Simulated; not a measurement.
Polymorphs of Be

These are results of DFT PBEsol, scalar-relativistic, plane waves, PAW, not measurements. All cells share a 420 eV cutoff and Γ-centred k meshes spaced at most 0.3 Å⁻¹ (0.19 for metals, 2π included).

All energies are static (0 K, no zero-point motion). Larger cells and other orderings weren't all tried, so the list isn't exhaustive. The k mesh leaves about 4 meV/atom of noise in metals. No run is spin-polarised.

```
 #                 started from         space group  atoms  V (Å³/atom)  ΔE (meV/atom)  gap on mesh (eV)  rattle test
 1                database cell  P6_3/mmc (No. 194)      2          7.8              0              0.00      returns
 2           samarium (9R) type      R-3m (No. 166)      3          7.8             21              0.00            -
 3                    dhcp type  P6_3/mmc (No. 194)      4          7.8             32              0.00      returns
 4               a rattled cell      R-3c (No. 167)      8          8.1             44              0.00            -
 5                database cell  P4_2/mnm (No. 136)      4          7.9             52              0.00            -
 6                     fcc type     Fm-3m (No. 225)      1          7.8             80              0.00      returns
 7                database cell     Im-3m (No. 229)      1          7.7             98              0.00  falls lower
 8     beta-tungsten (A15) type     Pm-3n (No. 223)      8          8.0            106              0.00  falls lower
 9               a rattled cell       Cmcm (No. 63)      8          8.5            122              0.00            -
10                   omega type    P6/mmm (No. 191)      3          8.0            190              0.00  falls lower
11  alpha-gallium type, changed       Fmmm (No. 69)      2          8.8            341              0.00  falls lower
12        simple hexagonal type    P6/mmm (No. 191)      1          9.6            526              0.00  falls lower
13                beta-tin type  I4_1/amd (No. 141)      2          9.3            736              0.00            -
14       graphite type, changed  P6_3/mmc (No. 194)      4         10.3            853              0.00  falls lower
15    alpha-boron type, changed      R-3m (No. 166)     12         11.0            867              0.00            -
16    lonsdaleite type, changed    P6/mmm (No. 191)      2         11.7            973              0.00            -
17            simple cubic type     Pm-3m (No. 221)      1         10.2           1022              0.00            -
18                 diamond type     Fd-3m (No. 227)      2         14.5           1691              0.00            -
```

The lowest structure: Space group P6_3/mmc (No. 194), hexagonal, a = 2.257 Å, c = 3.552 Å. Around Be lie 12 Be at 2.20–2.26 Å.

```
Be
1.0
     2.25740    0.00000    0.00000
    -1.12870    1.95496    0.00000
     0.00000    0.00000    3.55228
Be
2
Direct
  0.66667 0.33333 0.75000
  0.33333 0.66667 0.25000
```

The second: Space group R-3m (No. 166), trigonal, a = 2.250 Å, c = 16.071 Å. Be on Wyckoff site a (1 atom of the primitive cell) has 12 Be at 2.22–2.25 Å; Be on Wyckoff site c (2 atoms of the primitive cell) has 12 Be at 2.19–2.25 Å.

Run times: 31 of the runs behind this (PBEsol cell relaxation) needed 2.6 s to 2.2 min of wall time each (median 15 s), on 1 to 4 threads of Intel Xeon Platinum 8259CL (Skylake/Cascade Lake), where recorded. Some hosts were shared, so the times are rough. The program was a development build.
